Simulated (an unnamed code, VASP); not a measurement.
**FeSi2 in VASP and in the unnamed code**

```
Fe Si
1.0
     2.68400    0.00000    0.00000
     0.00000    2.68400    0.00000
     0.00000    0.00000    5.12800
Fe Si
1 2
Direct
  0.00000 0.00000 0.00000
  0.50000 0.50000 0.27000
  0.50000 0.50000 0.73000
```

Alike in both runs: task single point; functional PBE; k mesh 6 × 6 × 4; occupations gaussian, width 0.1 eV; collinear spin.

```csv
,VASP,unnamed code
version,VASP 6.6.1,unnamed code
potentials or method,"VASP PAW PBE potentials, release 64 (Fe, Si)","scalar-relativistic, plane waves, PAW"
plane-wave cutoff (eV),520,420
valence electrons in the cell,16,24
```

The unnamed code gave:

| Property | Result |
| --- | --- |
| gap on the k mesh at the Fermi level (eV) | none |
| pressure (GPa) | 3.6 |
| largest component of the traceless stress (GPa) | 1.21 |
| rms of the force components (eV/Å) | 0.244 |
| net moment per atom (μB) | 0.02 |
| size of the moment on the site where the two differ most (μB) | 0.07 |

Question: Which values does VASP return?

Answer: gap on the k mesh at the Fermi level (eV): none; pressure (GPa): 3.7; largest component of the traceless stress (GPa): 1.25; rms of the force components (eV/Å): 0.253; net moment per atom (μB): 0.03; size of the moment on the site where the two differ most (μB): 0.07.

Site moments also hang on the region over which each program counts them. Atom by atom the forces differ by 0.009 eV/Å (rms over components). A gap of «none» marks a metal or a gap that the smearing closes. The functional is the same, so the differences come from potentials, cutoffs and numerics. The two sets of potentials don't hold the same shells in valence. The unnamed code warned: «seeded_moment_not_kept».

Caveats: the k mesh is coarse (spacing up to 0.39 Å⁻¹), so the values aren't converged; the moment fell far below its start of 4 μB, so a state of higher moment may lie lower in energy (VASP).

Run times:

- unnamed code: 14 s of wall time on 1 thread (processor not recorded), started by `dft run input.yaml --threads 1 --pin off --max-ram 1331MiB --backend cpu --events-out ev --progress --plain --runs-dir out`.

Each run was timed once on a shared host, so it is rough. A time includes anything else that the run computed. The unnamed code was a development build.
